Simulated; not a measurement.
**AgBr: changes ranked by their effect on the pressure**

```xyz
2
Lattice="0.0000 2.8922 2.8922 2.8922 0.0000 2.8922 2.8922 2.8922 0.0000" Properties=species:S:1:pos:R:3 pbc="T T T"
Ag    0.0000    0.0000    0.0000
Br    2.8922    2.8922    2.8922
```

Atoms are numbered in the order listed.

The cell is the one relaxed in the Materials Project (mp-23231), not relaxed further here; entries there can be hypothetical.

Theory: DFT, r2SCAN, all-electron LAPW, scalar-relativistic.

Numerical set-up: a Γ-centred 7×7×7 k mesh, Fermi–Dirac smearing of 0.02 eV, basis error target 1 meV/atom, no spin polarisation.

In this reference run the pressure is 0.0 GPa (positive in compression). Each change below is made alone, on the same k mesh, with fractional coordinates held unless an atom is moved; x, y and z are the Cartesian axes.

(1) Order the changes by the shift of the pressure, most negative first.
A. volume scaled by 1.025
B. functional lda
C. equal xy, yz and zx engineering shear strains of +4 %
D. no relativity
E. functional pbesol
F. volume scaled by 0.975

Answers

(1) B (-5.1 GPa), E (-2.6 GPa), A (-1.1 GPa), C (0.0 GPa), F (+1.2 GPa), D (+2.0 GPa).

Time and hardware: 7 timed runs behind this (inputs of 2 atoms) took 6.7 to 28 s of wall time each (median 13 s), on one thread of Arm Neoverse N1 (where recorded). Some hosts were shared with other jobs. The program was a development build.
